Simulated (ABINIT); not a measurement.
NbB2:

```
Nb B
1.0
     3.08600    0.00000    0.00000
    -1.54300    2.67255    0.00000
     0.00000    0.00000    3.30600
Nb B
1 2
Direct
  0.00000 0.00000 0.00000
  0.66667 0.33333 0.50000
  0.33333 0.66667 0.50000
```

```yaml
Program: ABINIT 10.8.3 (patched build)
Task: relaxation of cell and atoms
Functional: r2SCAN
Potentials_or_basis: JTH PAW PBE v2.0
Cutoff: 517 eV
k_mesh: 7 × 7 × 6
Occupations: fermi-dirac, width 0.05 eV
Spin: no spin polarisation
```

At the start: pressure 4.8 GPa; volume 9.09 Å³/atom.

Q: How do energy, volume and symmetry change on relaxing?

A: Over 5 steps the energy falls by 2.4 meV/atom and the volume is 9.24 Å³/atom (+1.7 %); space group P6/mmm (No. 191, to 0.05 Å).

Step by step:
```
step  energy change (eV)  largest force (eV/Å)  pressure (GPa)  volume (Å³)
   1              0.0000                0.0000            4.82        27.27
   2             -0.0068                0.0000            0.34        27.67
   3             -0.0071                0.0000           -0.06        27.71
   4             -0.0073                0.0000           -0.19        27.73
   5             -0.0073                0.0000           -0.05        27.72
```

Final structure:
```xyz
3
Lattice="3.0958 0.0000 0.0000 -1.5479 2.6810 0.0000 0.0000 0.0000 3.3395" Properties=species:S:1:pos:R:3 pbc="T T T"
Nb    0.0000    0.0000    0.0000
B     1.5479    0.8937    1.6698
B     0.0000    1.7873    1.6698
```

Caveat: the PAW data sets were made with another functional, which shifts forces and pressure a little; the atomic spheres overlap.

Cost: a run of the r2SCAN cell relaxation behind this (3 atoms in its input) took 2.9 min on one thread of Arm Neoverse V2. Command: `abinit run.abi > log 2>&1`. The host was shared with other jobs.
